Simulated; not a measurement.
Geometry optimisation: input, command and trajectory.

```yaml
crystal:
  lattice:
    - [0.0, -3.4433847597, 3.4433847597]
    - [3.4433847597, -3.4433847597, 0.0]
    - [3.4433847597, 0.0, 3.4433847597]
  atoms:
    - { symbol: Zr, position: [0.0, 0.0, 0.0] }
    - { symbol: Zr, position: [0.25, 0.25, 0.25] }
    - { symbol: Ti, position: [0.5, 0.5, 0.5] }
    - { symbol: Zr, position: [0.75, 0.75, 0.75] }
basis:
  ecutwfc: 420
kpoints:
  mp_grid: { grid: [12, 12, 12] }
hamiltonian:
  xc: pbesol
scf:
  occupations: { method: gaussian, width: 0.1 }
output:
  forces: true
  stress: true
  eigenvalues: true
relax:
  adjacent_minimum: "off"
  f_tol: 0.015
  max_steps: 60
  cell: { stress_tol: 0.15 }
```

```bash
dft run input.yaml --threads 1 --pin off --max-ram 2560MiB --backend cpu --events-out ev --progress --plain --runs-dir out
```

Method: DFT PBEsol, scalar-relativistic, plane waves, PAW.

Of 4 frames 3 are shown, positions in Å and forces in eV/Å; the SCF threshold varies from step to step. Steps run on the plane waves of an earlier cell, with a Pulay correction in the pressure. The basis is chosen afresh for the last frame, the zero of the energies, and at times for earlier ones too; energy and pressure step there, also at an unchanged geometry. The mark taken_back stands on steps that the optimiser undid.

```xyz
4
Lattice="0.0000 -3.4434 3.4434 3.4434 -3.4434 0.0000 3.4434 0.0000 3.4434" Properties=species:S:1:pos:R:3:forces:R:3 pbc="T T T" step=1 free_energy_over_end_meV_per_atom=0.18 pressure_GPa=0.52
Zr    0.0000    0.0000    0.0000    0.0000    0.0000    0.0000
Zr    1.7217   -1.7217    1.7217    0.0000    0.0000    0.0000
Ti    3.4434   -3.4434    3.4434    0.0000    0.0000    0.0000
Zr    5.1651   -5.1651    5.1651    0.0000    0.0000    0.0000
4
Lattice="0.0000 -3.4575 3.4575 3.4575 -3.4575 0.0000 3.4575 0.0000 3.4575" Properties=species:S:1:pos:R:3:forces:R:3 pbc="T T T" step=2 free_energy_over_end_meV_per_atom=0.32 pressure_GPa=-0.66 taken_back
Zr    0.0000    0.0000    0.0000    0.0000    0.0000    0.0000
Zr    1.7288   -1.7288    1.7288    0.0000    0.0000    0.0000
Ti    3.4575   -3.4575    3.4575    0.0000    0.0000    0.0000
Zr    5.1863   -5.1863    5.1863    0.0000    0.0000    0.0000
4
Lattice="0.0000 -3.4496 3.4496 3.4496 -3.4496 0.0000 3.4496 0.0000 3.4496" Properties=species:S:1:pos:R:3:forces:R:3 pbc="T T T" step=4 free_energy_over_end_meV_per_atom=0.00 pressure_GPa=0.00
Zr    0.0000    0.0000    0.0000    0.0000    0.0000    0.0000
Zr    1.7248   -1.7248    1.7248    0.0000    0.0000    0.0000
Ti    3.4496   -3.4496    3.4496    0.0000    0.0000    0.0000
Zr    5.1744   -5.1744    5.1744    0.0000    0.0000    0.0000
```

The run took 34 s on 1 thread of Arm Neoverse V2, with other jobs on the host, peak memory 0.46 GiB.

Spin polarisation was left out, and a magnetic state may lie lower.